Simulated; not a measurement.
Density of states of Te2W (P6_3/mmc, a = 3.500 Å, b = 3.500 Å, c = 13.744 Å, α = 90.00°, β = 90.00°, γ = 120.00°), in states per eV and primitive cell, averaged over bins of 0.5 eV. The calculation used an electronic-structure code, DFT PBE+D3(BJ), scalar-relativistic, plane waves, PAW.

Settings: cutoff 420 eV, Γ-centred mesh 12×12×2 on the computed 6-atom cell, Gaussian smearing of 0.02 eV; no spin polarisation.

The cell is relaxed at this level. The states (both spins) are summed by tetrahedra on a 18×18×3 mesh at the self-consistent density. Energies are bin centres; the table starts no lower than −8 eV and ends at 6 eV, or lower where the solved bands end.

The gap is 0.69 eV at this level, with the zero inside it.

```csv
E − E_F (eV),total,Te 5p,W 5d,W 6s,Te 5s
-6.80,0.57,0.40,0.07,0.07,0.02
-6.30,2.14,1.48,0.29,0.25,0.09
-5.80,3.73,2.50,0.69,0.33,0.15
-5.30,5.04,3.53,1.13,0.13,0.18
-4.80,2.76,1.78,0.60,0.16,0.19
-4.30,4.61,2.96,1.19,0.14,0.24
-3.80,4.60,2.77,1.39,0.11,0.23
-3.30,4.85,2.85,1.72,0.05,0.14
-2.80,4.68,2.42,2.01,0.04,0.11
-2.30,7.41,4.16,2.81,0.06,0.22
-1.80,6.34,3.16,2.85,0.04,0.09
-1.30,4.83,1.93,2.67,0.04,0.07
-0.80,4.24,1.69,2.28,0.08,0.07
-0.30,0.19,0.04,0.13,0.00,0.01
0.20,0.03,0.01,0.02,0.00,0.00
0.70,2.14,0.50,1.41,0.05,0.06
1.20,5.90,1.38,3.99,0.15,0.10
1.70,7.59,2.09,4.75,0.26,0.15
2.20,5.86,2.54,2.68,0.11,0.16
2.70,3.67,1.65,1.25,0.33,0.10
3.20,5.00,2.13,1.74,0.44,0.17
3.70,3.23,1.25,0.91,0.49,0.09
4.20,2.29,0.71,0.49,0.44,0.07
4.70,1.62,0.36,0.18,0.39,0.04
5.20,1.83,0.30,0.09,0.39,0.06
5.70,3.11,0.42,0.11,0.56,0.12
```

The columns after the total are the main Löwdin projections on the occupied valence shells of the potentials; 1 other is left out. The rest of the total lies in those, in shells that are empty in the free atom, which aren't projected, and between the atoms.

Spin-orbit coupling is left out, which matters for the bands of heavy elements.

This form isn't the usual stable structure of the compound.

Cost: 1 run of about 1.7 core-minutes, on Arm Neoverse V2 (shared hosts).